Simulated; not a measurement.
Sb12CO, 14 atoms in the cell. The cell holds a slab with vacuum, 14 atoms: a = 6.320 Å, b = 6.320 Å, c = 24.320 Å, α = 90.00°, β = 90.00°, γ = 90.00°.  The cell isn't the ideal one: CO (flat) over a bridge site of the (1 0 0) slab of Sb, cut from the database cell, not relaxed.

- Program: an electronic-structure code
- Task: electrostatic potential
- Functional: PBE
- Potentials or basis: built-in PAW
- Cutoff: 420 eV (not typed: the program's choice for these potentials)
- k mesh: 4 × 4 × 1
- Occupations: fermi-dirac, width 0.05 eV
- Spin: no spin polarisation
- Boundary along the surface normal: dipole_correction
- Miller: [1, 0, 0]
- Adsorbate: CO
- Bulk formula: Sb

Potentials or basis: built-in PAW.

The run is started by

```console
$ dft run input.yaml --threads 4 --pin off --max-ram 11264MiB --backend cpu --events-out ev --progress --plain --runs-dir out
```

Hardware: 4 threads of Arm Neoverse V1 (shared host).

Problem. How long does it take, and how much memory?

Solution. It took 44 s on 4 threads of Arm Neoverse V1, on a shared host, peak memory 2.6 GiB. Counts: scf iterations 9, plane waves 19021, k points 10, bands 114.
